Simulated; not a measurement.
The system is EuAl4.

```
Eu Al
1.0
    -2.16794    2.16794    5.59596
     2.16794   -2.16794    5.59596
     2.16794    2.16794   -5.59596
Eu Al
1 4
Cartesian
  0.0000 0.0000 0.0000
  0.0000 0.0000 4.3176
  0.0000 0.0000 6.8743
  2.1679 0.0000 2.7980
  0.0000 2.1679 2.7980
```

The cell is a database's computed one.

```yaml
Program: an electronic-structure code
Task: relaxation of cell and atoms
Functional: PBEsol
Potentials_or_basis: built-in PAW
Cutoff: "420 eV (not typed: the program's choice for these potentials)"
k_mesh: 9 × 9 × 9
Occupations: fermi-dirac, width 0.05 eV
Spin: collinear spin, ferromagnetic start
Starting_moments: "[7.0, 0.0, 0.0, 0.0, 0.0] μB"
```

At the start: volume 21.04 Å³/atom.

Question: Where does the relaxation end?

Answer: It ends after 4 steps and the volume is 20.44 Å³/atom (-2.9 %); space group I4/mmm (No. 139, to 0.05 Å); moment 6.94 μB per cell.

Step by step:
```tsv
step	energy change (eV)	largest force (eV/Å)	volume (Å³)
1	0.0000	0.1487	105.20
2	-0.0194	0.0199	102.19
3	-0.0195	0.0023	102.18
4	-0.0186	0.0024	102.18
```

Final structure:
```xyz
5
Lattice="-2.1376 2.1376 5.5907 2.1376 -2.1376 5.5907 2.1376 2.1376 -5.5907" Properties=species:S:1:pos:R:3 pbc="T T T"
Eu    0.0000    0.0000    0.0000
Al    0.0000    0.0000    4.3335
Al    0.0000    0.0000    6.8478
Al    2.1376    0.0000    2.7953
Al    0.0000    2.1376    2.7953
```

Caveat: the plane-wave basis is chosen anew once the cell has moved, so the energies of steps on either side of that aren't comparable; without U or exact exchange the f levels are misplaced, which can close gaps and shift moments and volumes; the PAW data sets come from PBE, with cores solved anew for the run's functional, which leaves a small shift of forces and pressure.

The PBEsol cell relaxation behind this (5 atoms in its input) took 50 s of wall time on 2 threads of Arm Neoverse V2, with a peak memory of 0.58 GiB. Launch command: `dft run input.yaml --threads 2 --pin off --max-ram 5632MiB --backend cpu --events-out ev --progress --plain --runs-dir out`. The host was shared, and the program was a development build.
